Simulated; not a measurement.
**MoPt: single point with PBE**

Crystal: MoPt.

```
Mo Pt
1.0
     2.89551   -0.06438    0.06360
    -1.50295    2.62715   -0.23400
     0.10103   -0.37463    4.81483
Mo Pt
1 1
Direct
  0.63997 0.30228 0.99990
  0.36003 0.69772 0.50010
```

The cell comes from a database or a generator and needn't be the stable form of this composition.

The cell isn't the ideal one: strained by -1 %; all atoms moved at random, sigma 0.15 Å a component, cell strained at random, sigma 0.06.

| Quantity | Value |
| --- | --- |
| Program | unnamed code |
| Task | single point |
| Functional | PBE |
| Potentials or basis | built-in PAW |
| Cutoff | 420 eV (not typed: the program's choice for these potentials) |
| k mesh | 11 × 10 × 6 |
| Occupations | fermi-dirac, width 0.05 eV |
| Spin | no spin polarisation |

The pressure is -23.5 GPa and the largest force is 0.600 eV/Å. The band gap on the k mesh is none (metal or under the smearing width).

Forces in eV/Å, atoms in the order of the input:
```
Mo   0.277  0.432  0.310
Pt  -0.277 -0.432 -0.310
```

Stress tensor (GPa, compression positive):
```
-25.24  -1.26  -2.75
 -1.26 -23.15  10.73
 -2.75  10.73 -22.12
```

Levels at points of the mesh, in eV from the Fermi level:
```
             k point  band 12  band 13  band 14  band 15  band 16  band 17  band 18  band 19  band 20
  (0.00, 0.00, 0.00)    -2.97    -2.65    -1.78    -1.61    -0.84    -0.05     0.31     1.55     1.66
 (0.00, 0.00, -0.50)    -3.52    -2.80    -2.19    -2.11    -1.48    -0.61     0.29     1.49     1.96
 (0.00, -0.50, 0.00)    -2.82    -2.44    -2.34    -0.97    -0.50     1.89     2.22     2.98     4.51
(0.00, -0.50, -0.50)    -3.12    -2.10    -0.54    -0.34     0.56     0.78     1.68     2.65     3.02
```

It took 7.6 s on 2 threads of Intel(R) Xeon(R) Processor @ 2.70GHz, on a shared host, peak memory 0.54 GiB.

The run has no spin-orbit coupling, so splittings on Pt are missing.
